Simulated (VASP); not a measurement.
The system is MgCu2.

```
Mg Cu
1.0
     0.00000    3.51050    3.51050
     3.51050    0.00000    3.51050
     3.51050    3.51050    0.00000
Mg Cu
2 4
Direct
  0.00000 0.00000 0.00000
  0.25000 0.25000 0.25000
  0.62500 0.62500 0.62500
  0.12500 0.62500 0.62500
  0.62500 0.62500 0.12500
  0.62500 0.12500 0.62500
```

```yaml
Program: VASP 6.6.1
Task: relaxation of cell and atoms
Functional: r2SCAN
Potentials_or_basis: VASP PAW PBE potentials, release 64 (Mg, Cu)
Cutoff: 600 eV
k_mesh: 10 × 10 × 10
Occupations: methfessel-paxton, width 0.1 eV
Spin: no spin polarisation
```

At the start: pressure -2.4 GPa; volume 14.42 Å³/atom.

Task: Where does the relaxation end?

Result: Over 3 steps the energy falls by 2.8 meV/atom and the volume is 14.06 Å³/atom (-2.5 %); space group Fd-3m (No. 227, to 0.05 Å).

Step by step:
| step | energy change (eV) | largest force (eV/Å) | pressure (GPa) | volume (Å³) |
| --- | --- | --- | --- | --- |
| 1 | 0.0000 | 0.0000 | -2.42 | 86.52 |
| 2 | -0.0157 | 0.0000 | 0.65 | 83.83 |
| 3 | -0.0168 | 0.0000 | 0.01 | 84.35 |

Final structure:
```
CELL_PARAMETERS angstrom
0.00000 3.48090 3.48090
3.48090 0.00000 3.48090
3.48090 3.48090 0.00000
ATOMIC_POSITIONS crystal
Mg 0.00000 0.00000 0.00000
Mg 0.25000 0.25000 0.25000
Cu 0.62500 0.62500 0.62500
Cu 0.12500 0.62500 0.62500
Cu 0.62500 0.62500 0.12500
Cu 0.62500 0.12500 0.62500
```

Caveat: the PAW data sets were made with another functional, which shifts forces and pressure a little.

The r2SCAN cell relaxation behind this (6 atoms in its input) took 6.2 min (wall time) on 2 MPI ranks of Intel Xeon 6975P-C (Granite Rapids). Command: `mpirun -np 2 vasp_std > vasp.out`. The host was shared, so the time is rough.
